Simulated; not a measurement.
**Property card for HgI2**

Computed with DFT PBE+D3(BJ), scalar-relativistic, plane waves, PAW.

Cutoff 420 eV; k points 6×6×4 on the computed 6-atom cell (Γ-centred); Gaussian smearing, width 0.02 eV; no spin polarisation.

The structure is relaxed at this level of theory with its symmetry kept. Whether it is the stable form of this composition wasn't checked.

It takes space group P4_2/nmc (No. 137, tetragonal). The conventional cell has a = 4.410 Å, b = 4.410 Å, c = 12.375 Å, α = 90.00°, β = 90.00°, γ = 90.00°. Hg (site symmetry -4m2) has 4 I at 2.84 Å as nearest neighbours. I (site symmetry 2mm) has 2 Hg at 2.84 Å as nearest neighbours.

```
Volume per atom                                                                                                                             : 40.11 Å³
Kohn–Sham band gap                                                                                                                          : 1.08 eV, direct at Γ
Löwdin character of the top 1 eV of the valence band                                                                                        : I 5p 94 %
Löwdin character of the lowest 1 eV of the conduction band                                                                                  : I 5p 47 %, Hg 6s 46 %
Electron masses at the edge by Cartesian direction of the standard setting (m_e; degenerate bands sorted by energy; no spin-orbit coupling) : x: 0.16; y: 0.16; z: 0.22
Hole masses at the edge by Cartesian direction of the standard setting (m_e; degenerate bands sorted by energy; no spin-orbit coupling)     : x: 3.9, 0.18; y: 3.9, 0.18; z: 0.89, 0.89
Bader charges (e)                                                                                                                           : Hg (2 in the cell) 0.38, I (4 in the cell) -0.19
```

Spin-orbit coupling is left out, which matters for the bands of heavy elements.

Cost: 3 runs of about 5.1 core-minutes in all, on Intel Xeon Platinum 8375C (Ice Lake) (shared hosts).